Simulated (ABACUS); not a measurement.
# LiBr (Fm-3m) in ABACUS: single point with PBEsol

Aim: the single point of LiBr with PBEsol.

Everything below comes from runs of ABACUS 3.10.1. Logs are shortened: lines on timing, memory, paths and dates and some standing lists are left out, and cuts for length are marked.

## 1. Starting point

Symmetry: Fm-3m, No. 225, cubic system. Conventional cell: a = 5.501 Å, b = 5.501 Å, c = 5.501 Å, α = 90.00°, β = 90.00°, γ = 90.00°. Br (site symmetry m-3m) has 6 Li at 2.75 Å as nearest neighbours. Li (site symmetry m-3m) is surrounded by 6 Br at 2.75 Å.

## 2. Single point, PBEsol

Contents of INPUT:

```
INPUT_PARAMETERS
suffix              LiBr
calculation         scf
basis_type          pw
pseudo_dir          ./
symmetry            1
dft_functional      pbesol
ecutwfc             76
pseudo_rcut         7
nspin               1
nbands              15
ks_solver           dav
smearing_method     fd
smearing_sigma      0.00367493
scf_thr             1e-08
scf_nmax            100
mixing_type         broyden
mixing_beta         0.7
cal_force           1
cal_stress          1
out_chg             1
kpar                4
```

Contents of STRU:

```
ATOMIC_SPECIES
Br 79.9040 Br.upf
Li 6.9400 Li.upf

LATTICE_CONSTANT
1.8897261246

LATTICE_VECTORS
0.0000000000 2.7506500000 2.7506500000
2.7506500000 0.0000000000 2.7506500000
2.7506500000 2.7506500000 0.0000000000

ATOMIC_POSITIONS
Direct

Br
0.0
1
0.5000000000 0.5000000000 0.5000000000 1 1 1

Li
0.0
1
0.0000000000 0.0000000000 0.0000000000 1 1 1
```

Contents of KPT:

```
K_POINTS
0
Gamma
6 6 6 0 0 0
```

Potentials or basis: unnamed-code NC PBE, plane waves.

Started as:

```console
$ OMP_NUM_THREADS=1 mpirun -np 4 abacus > log
```

running log:

```text
[... set-up lines left out ...]
 PW ALGORITHM --------------- ION=   1  ELEC=   1--------------------------------
 Notice: Threshold on eigenvalues was too large.
 hsover_error=0.1 > DRHO=0.0153718
 Origin diag ethr = 0.01
 New diag ethr = 0.000153718

 Density error is 0.0152114963477
                          Error Threshold = 0.000153717712027
----------------------------------------------------------
     Energy           Rydberg                 eV
----------------------------------------------------------
 E_KohnSham     -53.5634246372       -728.7677794589
 E_Harris       -53.4985040952       -727.8844901717
 E_Fermi        0.2286397979         3.1108040409
----------------------------------------------------------

 PW ALGORITHM --------------- ION=   1  ELEC=   2--------------------------------

 Density error is 0.000767166336409
                          Error Threshold = 0.000152114963477
----------------------------------------------------------
     Energy           Rydberg                 eV
----------------------------------------------------------
 E_KohnSham     -53.5654045269       -728.7947172414
 E_Harris       -53.6030601143       -729.3070477912
 E_Fermi        0.3623344117         4.9298125809
----------------------------------------------------------

 PW ALGORITHM --------------- ION=   1  ELEC=   3--------------------------------

 Density error is 7.5572661812e-05
                          Error Threshold = 7.67166336409e-06
----------------------------------------------------------
     Energy           Rydberg                 eV
----------------------------------------------------------
 E_KohnSham     -53.5654717504       -728.7956318636
 E_Harris       -53.5655039190       -728.7960695403
 E_Fermi        0.3572292169         4.8603528421
----------------------------------------------------------

 PW ALGORITHM --------------- ION=   1  ELEC=   4--------------------------------

 Density error is 1.39756009688e-06
                          Error Threshold = 7.5572661812e-07
----------------------------------------------------------
     Energy           Rydberg                 eV
----------------------------------------------------------
 E_KohnSham     -53.5654781209       -728.7957185389
 E_Harris       -53.5644341241       -728.7815142338
 E_Fermi        0.3561621049         4.8458340384
----------------------------------------------------------

 PW ALGORITHM --------------- ION=   1  ELEC=   5--------------------------------

 Density error is 2.95576177782e-08
                          Error Threshold = 1.39756009688e-08
----------------------------------------------------------
     Energy           Rydberg                 eV
----------------------------------------------------------
 E_KohnSham     -53.5654783426       -728.7957215555
 E_Harris       -53.5655798403       -728.7971025023
 E_Fermi        0.3562974586         4.8476756200
----------------------------------------------------------

 PW ALGORITHM --------------- ION=   1  ELEC=   6--------------------------------

 Density error is 1.42972541075e-09
                          Error Threshold = 2.95576177782e-10
----------------------------------------------------------
     Energy           Rydberg                 eV
----------------------------------------------------------
 E_KohnSham     -53.5654783521       -728.7957216842
 E_KS(sigma->0) -53.5654783521       -728.7957216842
 E_Harris       -53.5654078107       -728.7947619186
 E_band         -7.5032188373        -102.0865295288
 E_one_elec     -8.8047420963        -119.7946619306
 E_Hartree      6.5664117970         89.3406158543
 E_xc           -21.3452058936       -290.4164251356
 E_Ewald        -29.9819421593       -407.9252504722
 E_entropy(-TS) 0.0000000000         0.0000000000
 E_descf        0.0000000000         0.0000000000
 E_exx          0.0000000000         0.0000000000
 E_Fermi        0.3563181125         4.8479566303
----------------------------------------------------------

 charge density convergence is achieved
 final etot is -728.79572168 eV
 EFERMI = 4.8479566303 eV

 STATE ENERGY(eV) AND OCCUPATIONS    NSPIN == 1
 1/4 kpoint (Cartesian) = 0.0000 0.0000 0.0000 (3143 pws)
       1       -41.8027     0.00925926
       2       -11.5173     0.00925926
       3        1.93710     0.00925926
       4        1.93710     0.00925926
       5        1.93710     0.00925926
       6        6.70135    7.38278e-19
       7        12.3306    9.39132e-68
       8        12.3306    9.39132e-68
       9        12.3306    9.39132e-68
      10        14.1257    2.40463e-83
      11        14.1257    2.40463e-83
      12        14.1257    2.40463e-83
      13        15.1071        0.00000
      14        15.1071        0.00000
      15        15.6061        0.00000

 2/4 kpoint (Cartesian) = 0.030296 0.030296 0.030296 (3122 pws)
       1       -41.8024      0.0740741
       2       -11.4071      0.0740741
       3       0.975057      0.0740741
       4        1.86409      0.0740741
       5        1.86409      0.0740741
       6        7.49751    7.17730e-25
       7        11.3781    1.41168e-58
       8        11.8252    1.84402e-62
       9        11.8252    1.84402e-62
      10        13.4354    1.90524e-76
      11        13.4354    1.90524e-76
      12        14.5824    2.07476e-86
      13        17.8395        0.00000
      14        17.8395        0.00000
      15        17.9681        0.00000

 3/4 kpoint (Cartesian) = 0.060592 0.060592 0.060592 (3136 pws)
       1       -41.8019      0.0740741
       2       -11.1698      0.0740741
       3      -0.413877      0.0740741
       4        1.73060      0.0740741
       5        1.73060      0.0740741
       6        7.64644    3.65077e-26
       7        10.4679    1.13690e-50
       8        10.4679    1.13690e-50
       9        12.3335    7.09485e-67
      10        15.0947        0.00000
      11        15.3251        0.00000
      12        15.3251        0.00000
      13        20.8333        0.00000
      14        21.5796        0.00000
      15        21.5796        0.00000

 4/4 kpoint (Cartesian) = 0.090888 0.090888 0.090888 (3142 pws)
       1       -41.8016      0.0370370
       2       -11.0411      0.0370370
       3      -0.990654      0.0370370
       4        1.66940      0.0370370
       5        1.66940      0.0370370
       6        7.40197    2.42518e-24
       7        9.97460    1.09442e-46
       8        9.97460    1.09442e-46
       9        13.5912    4.22498e-78
      10        15.7823        0.00000
      11        17.7076        0.00000
      12        17.7076        0.00000
      13        18.4968        0.00000
      14        19.3994        0.00000
      15        19.3994        0.00000

------------------------------------------------------------------------------------------
 TOTAL-FORCE (eV/Angstrom)
------------------------------------------------------------------------------------------
                       Br1         0.0000000000         0.0000000000         0.0000000000
                       Li1         0.0000000000         0.0000000000         0.0000000000
------------------------------------------------------------------------------------------

----------------------------------------------------------------
 TOTAL-STRESS (KBAR)
----------------------------------------------------------------
       -12.4478614872         0.0000000000         0.0000000000
         0.0000000000       -12.4478614872        -0.0000000000
         0.0000000000        -0.0000000000       -12.4478614872
----------------------------------------------------------------
 TOTAL-PRESSURE: -12.447861 KBAR

 --------------------------------------------
 !FINAL_ETOT_IS -728.7957216842333992 eV
 --------------------------------------------
```

Wall time 3.8 s (4 MPI ranks of Intel Xeon Platinum 8488C (Sapphire Rapids), shared host); peak memory 0.32 GiB.

What came out:

- Free energy: -728.7957 eV
- Pressure: -1.2 GPa
- Band gap on the k mesh: 4.76 eV, direct

Levels at points of the mesh, in eV from the valence-band top:
```
           k point  band 1  band 2  band 3  band 4  band 5  band 6  band 7  band 8  band 9  band 10
(0.00, 0.00, 0.00)  -43.74  -13.45    0.00    0.00    0.00    4.76   10.39   10.39   10.39    12.19
(0.50, 0.50, 0.50)  -43.74  -12.98   -2.93   -0.27   -0.27    5.46    8.04    8.04   11.65    13.85
(0.50, 0.50, 0.00)  -43.74  -12.79   -2.93   -1.15   -1.15    6.15    6.94   11.50   12.37    12.37
```

Caveat: the potentials were made for another functional, which shifts forces and pressure.
